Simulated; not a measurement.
YAgS₂, space group R3m, the levels without and with spin-orbit coupling

Computed with the DFT code, driven from Python.

At the Python prompt:
```pycon
>>> from dataclasses import dataclass
>>> import warnings
>>> import dft as az
>>> @dataclass
... class Options:
...     kmesh: tuple[int, ...] = (6, 6, 6)
...     occupations: str = 'Fixed'
...
>>> settings = Options()
>>> warnings.simplefilter('ignore', az.DeckWarning)
>>> lattice = az.Lattice.of(
...     (1.984466, 1.145732, 6.939451),
...     (-1.984466, 1.145732, 6.939451),
...     (0.0, -2.291464, 6.939451),
... )
>>> sites = [
...     ('Y', (0.999618, 0.999618, 0.999618)),
...     ('Ag', (0.148629, 0.148629, 0.148629)),
...     ('S', (0.265812, 0.265812, 0.265812)),
...     ('S', (0.74494, 0.74494, 0.74494)),
... ]
>>> yags2 = az.Crystal(lattice=lattice)
>>> for symbol, position in sites:
...     yags2 = yags2.atom(symbol, position)
...
>>> base = (
...     yags2.calculation()
...     .functional(az.Functional.LDA)
...     .kpoints(*settings.kmesh)
...     .occupations(settings.occupations)
...     .band_table()
... )
>>> for label, variant in (('scalar-relativistic', base), ('spin-orbit', base.spin(soc=True))):
...     data = variant.run().report
...     zero = data['band_edges_ev'][0] if data.get('band_edges_ev') else data['fermi_energy_ev']
...     near = [round(e - zero, 3) for e in data['eigenvalues_ev'][0] if abs(e - zero) < 4]
...     print(label)
...     print('  band edges (eV):', [round(e, 3) for e in data.get('band_edges_ev') or []] or 'none reported')
...     print('  levels at k =', data['kpoints_frac'][0], 'within 4 eV of the zero:', near)
...
scalar-relativistic
  band edges (eV): [7.407, 8.915]
  levels at k = [0.0, 0.0, 0.0] within 4 eV of the zero: [-3.752, -3.561, -3.561, -2.995, -2.995, -1.968, -1.968, -0.512, -0.0, 0.0, 1.985, 2.869, 2.869, 2.933]
spin-orbit
  band edges (eV): [7.44, 8.917]
  levels at k = [0.0, 0.0, 0.0] within 4 eV of the zero: [-3.882, -3.882, -3.715, -3.715, -3.519, -3.519, -2.985, -2.985, -2.967, -2.967, -2.01, -2.01, -1.976, -1.976, -0.54, -0.54, -0.054, -0.054, -0.0, 0.0, 1.953, 1.953, 2.835, 2.835, 2.84, 2.84, 2.902, 2.902]
```

What to keep in mind:
- The computed bands are complete only to about 2.9 eV above the Fermi level.
- This cell is a computed structure, which may not be the phase found in nature.
- Levels are Kohn-Sham eigenvalues on this mesh.
- With spin-orbit coupling each level holds one electron and, with inversion or at time-reversal points, comes in pairs; a window in energy can cut a split set.
- It ran for 36 s on 1 thread of Arm Neoverse V2, on a shared host, peak memory 0.74 GiB.
